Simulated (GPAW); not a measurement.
Runs of GPAW 26.7.0 on Cd2SeS. The cell holds a slab with vacuum, 8 atoms: a = 4.298 Å, b = 4.298 Å, c = 26.438 Å, α = 90.00°, β = 90.00°, γ = 120.00°. 

```csv
task,level,potentials or basis,cell,series job,gap on the mesh (eV),largest force (eV/Å),work function (eV)
single point,LDA,"the program's PAW data sets (release 1.2.1) made for this functional, pw","the (0 0 1) slab of Cd2SeS, cut from the database cell, not relaxed",-,none,(a),7.07
single point,BEEF-vdW,"GPAW PAW data sets (gpaw-data 1.2.1), pw","the (0 0 1) slab of Cd2SeS, cut from the database cell, not relaxed",-,none,0.68,(b)
single point,vdW-DF-cx,"GPAW PAW data sets (gpaw-data 1.2.1), pw","the (0 0 1) slab of Cd2SeS, cut from the database cell, not relaxed",-,none,0.64,6.97
single point,PBE,"GPAW PAW data sets (gpaw-data 1.2.1), pw","the (0 0 1) slab of Cd2SeS, cut from the database cell, not relaxed",-,none,0.74,6.87
single point,WC,"PAW data sets generated in the run's folder for this functional, pw","the (0 0 1) slab of Cd2SeS, cut from the database cell, not relaxed",-,none,0.75,6.89
single point,RPBE,"the program's PAW data sets (release 1.2.1) made for this functional, pw","the (0 0 1) slab of Cd2SeS, cut from the database cell, not relaxed",-,none,0.75,6.80
single point,revPBE,"the program's PAW data sets (release 1.2.1) made for this functional, pw","the (0 0 1) slab of Cd2SeS, cut from the database cell, not relaxed",-,none,0.75,(c)
```

Alike in all rows: no spin polarisation; k mesh 7 × 7 × 1; cutoff (eV) 450; smearing fermi-dirac 0.05 eV.

Question: Fill in the values left out.

Answer: (a) 0.87; (b) 7.16; (c) 6.79.

Caveats: the PAW data sets were made with another functional, which shifts forces and pressure a little (some runs).

A k mesh can miss the band edges, and the runs leave out spin-orbit coupling on Cd, Se.

A gap of «none» marks a metal or a gap under the smearing width.

Wall time of the runs with 8 atoms in the input: LDA single point, 3 min; WC single point, 3.4 min; PBE single point, 3.9 min; RPBE single point, 4.4 min; revPBE single point, 4.5 min; BEEF-vdW single point, 5.5 min; vdW-DF-cx single point, 14 min. They ran on one thread of Arm Neoverse V1. Each time covers all that its run computed. The hosts were shared with other jobs.
